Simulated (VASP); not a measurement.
# TlCl (Pm-3m) in VASP: a series of runs

The runs below take TlCl through band structure, with rSCAN, PBE, LDA.

Program: VASP 6.6.1. These are calculated values, not measurements. Logs are shortened: lines on timing, memory, paths and dates and some standing lists are left out, and cuts for length are marked.

## 1. The structure

The structure is cubic, space group Pm-3m (No. 221). The conventional cell has a = 3.834 Å, b = 3.834 Å, c = 3.834 Å, α = 90.00°, β = 90.00°, γ = 90.00°. Tl (site symmetry m-3m) is surrounded by 8 Cl at 3.32 Å. Cl (site symmetry m-3m) is surrounded by 8 Tl at 3.32 Å.

## 2. Band structure, rSCAN

Contents of INCAR:

```
PREC     = Accurate       # precision mode
ENCUT    = 520            # plane-wave cutoff, eV
EDIFF    = 1E-6           # SCF threshold, eV
ISMEAR   = -1             # smearing method
SIGMA    = 0.05           # smearing width, eV
LREAL    = False          # projectors in reciprocal space
LASPH    = True           # aspherical terms in the spheres
NELM     = 80             # most SCF steps
ALGO     = Normal         # electronic algorithm
ISIF     = 2              # what is computed and relaxed
LWAVE    = False          # write WAVECAR
LCHARG   = False          # write CHGCAR
METAGGA  = RSCAN          # meta-GGA
LMIXTAU  = True         
NBANDS   = 17             # bands
```

Contents of KPOINTS:

```
Automatic mesh
0
Gamma
  7 7 7
```

Contents of POSCAR:

```
TlCl
1.0
    3.8340000000      0.0000000000      0.0000000000
    0.0000000000      3.8340000000      0.0000000000
    0.0000000000      0.0000000000      3.8340000000
Tl Cl
1 1
Direct
    0.0000000000      0.0000000000      0.0000000000
    0.5000000000      0.5000000000      0.5000000000
```

Contents of KPOINTS_OPT:

```
path GXMGRX,MR
10
line-mode
reciprocal
 0.0000000000  0.0000000000  0.0000000000  G
 0.0000000000  0.5000000000  0.0000000000  X

 0.0000000000  0.5000000000  0.0000000000  X
 0.5000000000  0.5000000000  0.0000000000  M

 0.5000000000  0.5000000000  0.0000000000  M
 0.0000000000  0.0000000000  0.0000000000  G

 0.0000000000  0.0000000000  0.0000000000  G
 0.5000000000  0.5000000000  0.5000000000  R

 0.5000000000  0.5000000000  0.5000000000  R
 0.0000000000  0.5000000000  0.0000000000  X

 0.5000000000  0.5000000000  0.0000000000  M
 0.5000000000  0.5000000000  0.5000000000  R
```

Potentials or basis: VASP PAW PBE potentials, release 64 (Tl_d, Cl).

Command:

```sh
$ cat potpaw_PBE.64/Tl_d/POTCAR potpaw_PBE.64/Cl/POTCAR > POTCAR
$ mpirun -np 1 vasp_std > vasp.out
```

OUTCAR:

```text
PREC = Accurate
   ENCUT = 520
   EDIFF = 1E-6
   ISMEAR = -1
   LREAL = False
   LASPH = True
   NELM = 80
   ISIF = 2
   METAGGA = RSCAN

 ion  position               nearest neighbor table
   1  0.000  0.000  0.000-   2 3.32   2 3.32   2 3.32   2 3.32   2 3.32   2 3.32   2 3.32   2 3.32

   2  0.500  0.500  0.500-   1 3.32   1 3.32   1 3.32   1 3.32   1 3.32   1 3.32   1 3.32   1 3.32

  LATTYP: Found a simple cubic cell.
 ALAT       =     3.8340000000

  Lattice vectors:

 A1 = (   3.8340000000,   0.0000000000,   0.0000000000)
 A2 = (   0.0000000000,   3.8340000000,   0.0000000000)
 A3 = (   0.0000000000,   0.0000000000,   3.8340000000)

Analysis of symmetry for initial positions (statically):
=====================================================================
 Subroutine PRICEL returns:
 Original cell was already a primitive cell.

 Routine SETGRP: Setting up the symmetry group for a
 simple cubic supercell.

 Subroutine GETGRP returns: Found 48 space group operations
 (whereof 48 operations were pure point group operations)
 out of a pool of 48 trial point group operations.

The static configuration has the point symmetry O_h .

Analysis of symmetry for dynamics (positions and initial velocities):
=====================================================================
 Subroutine PRICEL returns:
 Original cell was already a primitive cell.

 Routine SETGRP: Setting up the symmetry group for a
 simple cubic supercell.

 Subroutine GETGRP returns: Found 48 space group operations
 (whereof 48 operations were pure point group operations)
 out of a pool of 48 trial point group operations.

The dynamic configuration has the point symmetry O_h .

 Subroutine INISYM returns: Found 48 space group operations
 (whereof 48 operations are pure point group operations),
 and found     1 'primitive' translations

----------------------------------------------------------------------------------------

                                     Primitive cell

  volume of cell :      56.3581

  direct lattice vectors                    reciprocal lattice vectors
     3.834000000  0.000000000  0.000000000     0.260824204  0.000000000  0.000000000
     0.000000000  3.834000000  0.000000000     0.000000000  0.260824204  0.000000000
     0.000000000  0.000000000  3.834000000     0.000000000  0.000000000  0.260824204

  length of vectors
     3.834000000  3.834000000  3.834000000     0.260824204  0.260824204  0.260824204

  position of ions in fractional coordinates (direct lattice)
     0.000000000  0.000000000  0.000000000
     0.500000000  0.500000000  0.500000000

  ion indices of the primitive-cell ions
   primitive index   ion index
                 1           1
                 2           2

----------------------------------------------------------------------------------------

 KPOINTS: Automatic mesh

Automatic generation of k-mesh.
 Grid dimensions read from file:
 generate k-points for:    7    7    7

 Generating k-lattice:

  Cartesian coordinates                     Fractional coordinates (reciprocal lattice)
     0.037260601  0.000000000  0.000000000     0.142857143  0.000000000  0.000000000
     0.000000000  0.037260601  0.000000000     0.000000000  0.142857143  0.000000000
     0.000000000  0.000000000  0.037260601     0.000000000  0.000000000  0.142857143

  Length of vectors
     0.037260601  0.037260601  0.037260601

  Shift w.r.t. Gamma in fractional coordinates (k-lattice)
     0.000000000  0.000000000  0.000000000

 Subroutine IBZKPT returns following result:
 ===========================================

 Found     20 irreducible k-points:

 Following reciprocal coordinates:
            Coordinates               Weight
  0.000000  0.000000  0.000000      1.000000
  0.142857  0.000000  0.000000      6.000000
  0.285714  0.000000  0.000000      6.000000
  0.428571  0.000000  0.000000      6.000000
  0.142857  0.142857  0.000000     12.000000
  0.285714  0.142857  0.000000     24.000000
[... 12 lines left out ...]
  0.428571  0.428571  0.285714     24.000000
  0.428571  0.428571  0.428571      8.000000
   k-points           NKPTS =     20   k-points in BZ     NKDIM =     20   number of bands    NBANDS=     17
   number of dos      NEDOS =    301   number of ions     NIONS =      2
   total plane-waves  NPLWV =  27000
   dimension x,y,z NGX =    30 NGY =   30 NGZ =   30
   dimension x,y,z NGXF=    60 NGYF=   60 NGZF=   60
   ions per type =               1   1
   NGX,Y,Z   is equivalent  to a cutoff of  13.01, 13.01, 13.01 a.u.
   NGXF,Y,Z  is equivalent  to a cutoff of  26.02, 26.02, 26.02 a.u.
 SYSTEM =  unknown system
   PREC   = accura    normal or accurate (medium, high low for compatibility)
   ISTART =      0    job   : 0-new  1-cont  2-samecut
   ICHARG =      2    charge: 1-file 2-atom 10-const
   ISPIN  =      1    spin polarized calculation?
   LNONCOLLINEAR =      F non collinear calculations
   LSORBIT =      F    spin-orbit coupling
   LASPH  =      T    aspherical Exc in radial PAW
   ENCUT  =  520.0 eV  38.22 Ry    6.18 a.u.   7.13  7.13  7.13*2*pi/ulx,y,z
   NELM   =     80;   NELMIN=  2; NELMDL= -5     # of ELM steps
   EDIFF  = 0.1E-05   stopping-criterion for ELM
   LREAL  =      F    real-space projection
   EDIFFG = 0.1E-04   stopping-criterion for IOM
   NSW    =      0    number of steps for IOM
   IBRION =     -1    ionic relax: 0-MD 1-quasi-New 2-CG
   NFREE  =      0    steps in history (QN), initial steepest desc. (CG)
   ISIF   =      2    stress and relaxation
   ISYM   =      2    0-nonsym 1-usesym 2-fastsym
   POTIM  = 0.5000    time-step for ionic-motion
   TEBEG  =    0.0;   TEEND  =   0.0 temperature during run
   PSTRESS=    0.0 pullay stress
   NELECT =      20.0000    total number of electrons
   NUPDOWN=      -1.0000    fix difference up-down
   EMIN   =  10.00;   EMAX   =-10.00  energy-range for DOS
   EFERMI =   0.00;   METHOD = LEGACY
   ISMEAR =    -1;   SIGMA  =   0.05  broadening in eV -4-tet -1-fermi 0-gaus
   EFERMI_NEDOS =   21; number of points for ismear=-14 and -15
   IALGO  =     38    algorithm
   IMIX   =      4    mixing-type and parameters
     AMIX     =   0.40;   BMIX     =  1.00
     AMIX_MAG =   1.60;   BMIX_MAG =  1.00
  volume/ion in A,a.u.               =      28.18       190.16
  Fermi-wavevector in a.u.,A,eV,Ry     =   1.159043  2.190273 18.277790  1.343380
  Thomas-Fermi vector in A             =   2.295639
   LORBIT       =      0    0 simple, 1 ext, 2 COOP (PROOUT), +10 PAW based schemes
   METAGGA = RSCAN    functional components
   LHFCALC =     F    Hartree Fock is set to
   AEXX    =    0.0000 exact exchange contribution
   IVDW    =     0    specifies the selected vdW correction
   LEPSILON=     F    determine dielectric tensor
   LRPA    =     F    only Hartree local field effects (RPA)
 non-spin polarized calculation
  energy-cutoff  :      520.00
  volume of cell :       56.36
 maximum number of plane-waves:      1530
 NGX is ok and might be reduce to    30
   NGX = 15   NGY = 15   NGZ = 15

 number of electron      20.0000005 magnetization

 Free energy of the ion-electron system (eV)
  ---------------------------------------------------
  ext. energy  EPLUGINS =         0.00000000
  ---------------------------------------------------
  free energy    TOTEN  =      -107.11034310 eV

  energy without entropy =     -107.11034310  energy(sigma->0) =     -107.11034310

 E-fermi :   3.3080     XC(G=0):  -9.6724

 val. band max:        2.2194272180   @ k =   0.4286   0.0000   0.0000
 cond. band min:       5.1371323920   @ k =   0.4286   0.0000   0.0000
 fundamental gap:      2.9177051740
 Fermi energy:         3.3079717663

 k-point     1 :       0.0000    0.0000    0.0000
  band No.  band energies     occupation
      1     -12.0229      2.00000
      2      -7.9695      2.00000
      3      -7.9695      2.00000
      4      -7.7214      2.00000
      5      -7.7214      2.00000
      6      -7.7214      2.00000
[... 9 lines left out ...]
     16      15.6532      0.00000
     17      17.2827      0.00000

 k-point     2 :       0.1429    0.0000    0.0000
  band No.  band energies     occupation
      1     -11.9784      2.00000
      2      -7.9670      2.00000
      3      -7.9362      2.00000
      4      -7.7365      2.00000
      5      -7.7365      2.00000
      6      -7.7200      2.00000
[... 9 lines left out ...]
     16      16.6986      0.00000
     17      17.1155      0.00000

 k-point     3 :       0.2857    0.0000    0.0000
  band No.  band energies     occupation
      1     -11.8746      2.00000
      2      -7.9612      2.00000
      3      -7.8635      2.00000
      4      -7.7702      2.00000
      5      -7.7702      2.00000
      6      -7.7169      2.00000
[... 9 lines left out ...]
     16      15.8627      0.00000
     17      17.2630      0.00000

 k-point     4 :       0.4286    0.0000    0.0000
  band No.  band energies     occupation
      1     -11.7873      2.00000
      2      -7.9564      2.00000
      3      -7.8081      2.00000
      4      -7.7969      2.00000
      5      -7.7969      2.00000
      6      -7.7144      2.00000
[... 9 lines left out ...]
     16      16.3242      0.00000
     17      17.2514      0.00000
[... 263 lines left out ...]
      1     -11.6201      2.00000
      2      -7.8551      2.00000
      3      -7.8190      2.00000
      4      -7.7794      2.00000
      5      -7.7691      2.00000
      6      -7.7142      2.00000
[... 9 lines left out ...]
     16      14.9088      0.00000
     17      18.8466      0.00000

 k-point    19 :       0.4286    0.4286    0.2857
  band No.  band energies     occupation
      1     -11.5646      2.00000
      2      -7.8608      2.00000
      3      -7.8491      2.00000
      4      -7.8084      2.00000
      5      -7.7457      2.00000
      6      -7.6745      2.00000
[... 9 lines left out ...]
     16      15.2613      0.00000
     17      19.4045      0.00000

 k-point    20 :       0.4286    0.4286    0.4286
  band No.  band energies     occupation
      1     -11.4991      2.00000
      2      -7.8883      2.00000
      3      -7.8883      2.00000
      4      -7.8635      2.00000
      5      -7.6729      2.00000
      6      -7.6729      2.00000
[... 9 lines left out ...]
     16      15.6630      0.00000
     17      20.2977      0.00000

------------------------ aborting loop because EDIFF is reached ----------------------------------------

  FORCE on cell =-STRESS in cart. coord.  units (eV):
  Direction    XX          YY          ZZ          XY          YZ          ZX
  --------------------------------------------------------------------------------------
  -------------------------------------------------------------------------------------
  Total       -0.0280160     -0.0280160     -0.0280160      0.0000000      0.0000000      0.0000000
  in kB       -0.7964547     -0.7964547     -0.7964547      0.0000000      0.0000000      0.0000000
  external PRESSURE =      -0.7964547 kB  Pullay stress =       0.0000000 kB

 VOLUME and BASIS-vectors are now :
 -----------------------------------------------------------------------------
  energy-cutoff  :      520.00
  volume of cell :       56.36
      direct lattice vectors                 reciprocal lattice vectors
     3.834000000  0.000000000  0.000000000     0.260824204  0.000000000  0.000000000
     0.000000000  3.834000000  0.000000000     0.000000000  0.260824204  0.000000000
     0.000000000  0.000000000  3.834000000     0.000000000  0.000000000  0.260824204

 POSITION                                       TOTAL-FORCE (eV/Angst)
 -----------------------------------------------------------------------------------
      0.00000      0.00000      0.00000         0.000000      0.000000      0.000000
      1.91700      1.91700      1.91700         0.000000      0.000000      0.000000
 -----------------------------------------------------------------------------------
    total drift:                                0.000000     -0.000000     -0.000000

  FREE ENERGIE OF THE ION-ELECTRON SYSTEM (eV)
  ---------------------------------------------------
  free  energy   TOTEN  =      -107.1103431044 eV

  energy  without entropy=     -107.1103431044  energy(sigma->0) =     -107.11034310
```

It took 1.8 min on 1 thread of Intel Xeon Platinum 8559C (Emerald Rapids), shared host; peak memory 0.18 GiB.

What came out:

```
Free energy             : -107.1103 eV
Pressure                : -0.1 GPa
Band gap along the path : 2.48 eV, direct
```

Levels at the corners of the path, in eV from the valence-band top:
```tsv
point	band 7	band 8	band 9	band 10	band 11	band 12	band 13	band 14
Γ	-4.50	-1.62	-1.62	-1.62	8.32	8.32	8.32	8.34
X	-5.50	-1.19	-1.19	0.00	2.48	7.03	7.03	9.32
X	-5.50	-1.19	-1.19	0.00	2.48	7.03	7.03	9.32
M	-3.32	-3.07	-3.07	-1.15	5.28	5.28	8.96	9.02
M	-3.32	-3.07	-3.07	-1.15	5.28	5.28	8.96	9.02
Γ	-4.50	-1.62	-1.62	-1.62	8.32	8.32	8.32	8.34
Γ	-4.50	-1.62	-1.62	-1.62	8.32	8.32	8.32	8.34
R	-2.13	-2.13	-2.13	-2.10	2.90	2.90	2.90	13.68
R	-2.13	-2.13	-2.13	-2.10	2.90	2.90	2.90	13.68
X	-5.50	-1.19	-1.19	0.00	2.48	7.03	7.03	9.32
M	-3.32	-3.07	-3.07	-1.15	5.28	5.28	8.96	9.02
R	-2.13	-2.13	-2.13	-2.10	2.90	2.90	2.90	13.68
```

Caveat: the PAW data sets were made with another functional, which shifts forces and pressure a little; spin-orbit coupling is left out, which moves the levels of the heavy elements.

## 3. Band structure, PBE, spin-orbit coupling, no magnetisation

Contents of INCAR:

```
SYSTEM = TlCl
PREC     = Accurate       ! precision mode
ENCUT    = 520            ! plane-wave cutoff, eV
EDIFF    = 1E-6           ! SCF threshold, eV
ISMEAR   = 0              ! smearing method
SIGMA    = 0.02           ! smearing width, eV
LREAL    = .False.        ! projectors in reciprocal space
LASPH    = .True.         ! aspherical terms in the spheres
NELM     = 60             ! most SCF steps
ALGO     = Fast           ! electronic algorithm
ISIF     = 2              ! what is computed and relaxed
LWAVE    = .False.        ! write WAVECAR
LCHARG   = .False.        ! write CHGCAR
MAGMOM   = 0 0 0 0 0 0    ! initial moments
LORBIT   = 11             ! projections on sites
LSORBIT  = .True.         ! spin-orbit coupling
GGA_COMPAT= .False.      
GGA      = PE             ! functional
KPAR     = 2
```

Contents of KPOINTS:

```
regular mesh
0
Gamma
  6 6 6
  0 0 0
```

POSCAR is that of step 2.

KPOINTS_OPT: that of step 2 with these lines changed.

```diff
@@ -1,3 +1,3 @@
 path GXMGRX,MR
-10
+20
 line-mode
```

Potentials or basis: VASP PAW PBE potentials, release 64 (Tl_d, Cl).

Command:

```sh
$ cat potpaw_PBE.64/Tl_d/POTCAR potpaw_PBE.64/Cl/POTCAR > POTCAR
$ mpirun -np 2 vasp_ncl > vasp.out
```

Wall time 98 s (2 MPI ranks of Intel Xeon Platinum 8375C at 2.90GHz (Ice Lake), shared host); peak memory 0.32 GiB.

Results (log left out):

* Free energy: -6.1838 eV
* Pressure: 1.1 GPa
* Valence electrons inside the program's atomic spheres: Tl 11.11; Cl 5.10

## 4. Band structure, LDA, spin-orbit coupling, no magnetisation

INCAR: that of step 3 with these lines changed.

```diff
@@ -17,3 +17,2 @@
 GGA_COMPAT= .False.      
-GGA      = PE             ! functional
 KPAR     = 2
```

KPOINTS is that of step 3.

POSCAR is that of step 3.

KPOINTS_OPT is that of step 3.

Potentials or basis: VASP PAW LDA potentials, release 64 (Tl_d, Cl).

Command:

```sh
$ cat potpaw_LDA.64/Tl_d/POTCAR potpaw_LDA.64/Cl/POTCAR > POTCAR
$ mpirun -np 2 vasp_ncl > vasp.out
```

Run time: 83 s. Hardware: 2 MPI ranks of Intel Xeon Platinum 8375C at 2.90GHz (Ice Lake), shared host; peak memory 0.27 GiB.

It converged, with:

```
Free energy                                           : -7.1296 eV
Pressure                                              : -3.3 GPa
Valence electrons inside the program's atomic spheres : Tl 11.09; Cl 5.05
```

## 5. The reference run

An earlier run on the cell as given: functional PBE; potentials or basis VASP PAW PBE potentials, release 64 (Tl_d, Cl); cutoff 520 eV; k mesh 7 × 7 × 7; occupations fermi-dirac, width 0.05 eV; no spin polarisation.

- Pressure: 1.2 GPa
- Band gap on the k mesh: 2.54 eV, direct

## 6. The runs side by side

```tsv
task	level	potentials or basis	spin	k mesh	smearing	ladder	pressure (GPa)
band structure	rSCAN	VASP PAW PBE potentials, release 64 (Tl_d, Cl)	off	7 × 7 × 7	fermi-dirac 0.05 eV	-	-0.1
band structure	PBE	VASP PAW PBE potentials, release 64 (Tl_d, Cl)	SOC, no magnetisation	6 × 6 × 6	gaussian 0.02 eV	free	1.1
band structure	LDA	VASP PAW LDA potentials, release 64 (Tl_d, Cl)	SOC, no magnetisation	6 × 6 × 6	gaussian 0.02 eV	free	-3.3
single point	PBE	VASP PAW PBE potentials, release 64 (Tl_d, Cl)	off	7 × 7 × 7	fermi-dirac 0.05 eV	-	1.2
```

Alike in all rows: cell as given; cutoff (eV) 520.

Caveats: the PAW data sets were made with another functional, which shifts forces and pressure a little (some runs); spin-orbit coupling is left out, which moves the levels of the heavy elements (some runs); spin-orbit coupling is left out, which as a rule narrows the gap of such compounds by several tenths of an eV (some runs); an odd mesh through Γ misses points on the zone boundary, where band edges often lie (some runs).

Absolute energies hang on the potentials; compare differences alone.
